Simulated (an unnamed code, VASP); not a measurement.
# ZnO (zincite): VASP and the unnamed code over several settings

```
CELL_PARAMETERS angstrom
3.22750 0.00000 0.00000
-1.61375 2.79510 0.00000
0.00000 0.00000 5.17077
ATOMIC_POSITIONS crystal
Zn 0.66667 0.33333 0.00000
Zn 0.33333 0.66667 0.50000
O 0.33333 0.66667 0.87901
O 0.66667 0.33333 0.37901
```

Change from the starting cell: volume scaled by 0.98.

Single points on this cell with VASP 6.6.1 and the unnamed code. Each row is one pair of runs. Alike in all rows: spin: off; k mesh: 9 × 9 × 5; smearing: fermi-dirac, width 0.05 eV; VASP's potentials, cutoff: VASP PAW PBE potentials, release 64 (Zn, O), 520 eV.

```csv
level,"unnamed code's potentials, cutoff","gap on the k mesh at the Fermi level (eV), VASP","gap on the k mesh at the Fermi level (eV), the unnamed code","least direct gap on the mesh (eV), VASP","least direct gap on the mesh (eV), the unnamed code","pressure (GPa), VASP","pressure (GPa), the unnamed code"
PBE,"unnamed-code PAW earlier set, 930 eV",0.82,0.85,0.82,0.85,9.2,8.0
PBE,"PseudoDojo stringent (PBE files), 1252 eV",0.82,0.90,0.82,0.90,9.2,7.6
PBE,"unnamed-code PAW, 420 eV",0.82,0.83,0.82,0.83,9.2,8.1
r2SCAN,"unnamed-code PAW, 500 eV",1.26,1.27,1.26,1.27,3.0,1.9
```

Gap on the k mesh at the fermi level (eV): the two programs differ by at most 0.079; least direct gap on the mesh (eV): the two programs differ by at most 0.079; pressure (GPa): the two programs differ by at most 1.59.

Caveats: the PAW data sets were made with another functional, which shifts forces and pressure a little (VASP); odd divisions of the mesh miss points on the zone boundary, where band edges often lie, so the gap on the mesh can be too wide (unnamed code); the pressure holds a Pulay correction of +0.7 GPa for the finite cutoff (unnamed code); the PAW data sets come from PBE, with cores solved anew for the run's functional, which leaves a small shift of forces and pressure (unnamed code).

Wall times: r2SCAN single point in the unnamed code, 7.7 s on one thread; PBE single point in the unnamed code (3 runs), 4.5 to 15 s each on 1 to 2 threads. They ran on various Intel Xeon processors. The times give a sense of scale, and aren't a controlled comparison. The hosts were shared, so the times are rough. The unnamed code was a development build.
